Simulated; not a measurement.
CoTe2 (Mattagamite):

```xyz
6
Lattice="5.3010 0.0000 0.0000 0.0000 6.2980 0.0000 0.0000 0.0000 3.8820" Properties=species:S:1:pos:R:3 pbc="T T T"
Te    3.8167    0.8817    1.9410
Te    4.1348    4.0307    0.0000
Te    1.4843    5.4163    1.9410
Te    1.1662    2.2673    0.0000
Co    2.6505    3.1490    1.9410
Co    0.0000    0.0000    0.0000
```

Program: an electronic-structure code. Alike in all runs: level PBE; potentials or basis built-in PAW; cell as given; cutoff (eV) 420. Hardware: 2 threads of AMD EPYC 9R45 96-Core Processor (Zen 5), with other jobs on the host.

Problem. Order these runs on this cell by their wall time, lowest first.
A. task band structure; spin collinear, ferromagnetic start; k mesh 5 × 4 × 7; smearing fermi-dirac 0.05 eV; points for each segment of the path 14
B. task band structure; spin non-collinear, ferromagnetic start, SOC; k mesh 4 × 3 × 5; smearing fermi-dirac 0.05 eV; points for each segment of the path 14
C. task single point; spin collinear, ferromagnetic start; k mesh 5 × 4 × 7; smearing gaussian 0.011 eV

Solution. C (7.9 s), A (21 s), B (260 s).

Caveats: the starting moments weren't kept (some runs).
